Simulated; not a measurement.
Runs of the program on TlBi2. The structure is hexagonal, space group P6/mmm (No. 191). Conventional cell: a = 5.709 Å, b = 5.709 Å, c = 3.394 Å, α = 90.00°, β = 90.00°, γ = 120.00°. Bi (site symmetry -6m2) is surrounded by 5 Bi at 3.30 to 3.39 Å and 6 Tl at 3.71 Å. Tl (site symmetry 6/mmm) is surrounded by 2 Tl at 3.39 Å and 12 Bi at 3.71 Å. The cell is a database's computed one.

```tsv
task	level	cell	k mesh	smearing	atoms under strain	gap on the mesh (eV)	pressure (GPa)	relaxed volume (Å³/atom)
single point	PBE	as given	6 × 6 × 8	gaussian 0.024 eV	-	none	0.8	-
single point	PBE	as given	6 × 6 × 8	gaussian 0.015 eV	-	none	0.8	-
elastic constants	LDA	as given	5 × 5 × 6	fermi-dirac 0.05 eV	relaxed	none	-3.3	-
relaxation of cell and atoms	PBE+D3(BJ)	relaxed	6 × 6 × 8	fermi-dirac 0.05 eV	-	none	0.0	(a)
single point	PBE	as given	6 × 6 × 8	gaussian 0.027 eV	-	none	0.8	-
single point	PBE	as given	6 × 6 × 8	gaussian 0.013 eV	-	none	0.8	-
single point	PBE	as given	6 × 6 × 8	gaussian 0.023 eV	-	none	0.8	-
relaxation of cell and atoms	PBEsol+D3(BJ)	relaxed	6 × 6 × 8	fermi-dirac 0.05 eV	-	-	0.0	28.97
```

Alike in all rows: potentials or basis built-in PAW; no spin polarisation; cutoff (eV) 420.

Question: Estimate the missing entries.

Answer: (a) 30.95.

Caveats: spin-orbit coupling is left out, which moves the levels of the heavy elements; the PAW data sets come from PBE, with cores solved anew for the run's functional, which leaves a small shift of forces and pressure (some runs); the plane-wave basis is chosen anew once the cell has moved, so the energies of steps on either side of that aren't comparable (some runs); the cell is more than 3 GPa from zero pressure, which shifts response properties (some runs); elastic constants of metals need much finer meshes, so these are rough (some runs); pairwise dispersion overbinds metals, which lowers pressure and volume (some runs).

A k mesh can miss the band edges, and the runs leave out spin-orbit coupling on Bi, Tl.

A gap of «none» marks a metal or a gap under the smearing width.

Wall times with 3 atoms in the input: PBE single point (5 runs), 1.5 to 3.2 s each; PBE+D3(BJ) cell relaxation, 5.7 s; PBEsol+D3(BJ) cell relaxation, 6.1 s; LDA elastic-constant run, 18 s. They ran on 2 threads of Arm Neoverse V2 or Intel Xeon Platinum 8488C (Sapphire Rapids). Launch command: `dft run input.yaml --threads 2 --pin off --max-ram 5632MiB --backend cpu --events-out ev --progress --plain --runs-dir out`. This isn't a like-for-like benchmark. The hosts were shared, so the times are rough. The program was a development build.
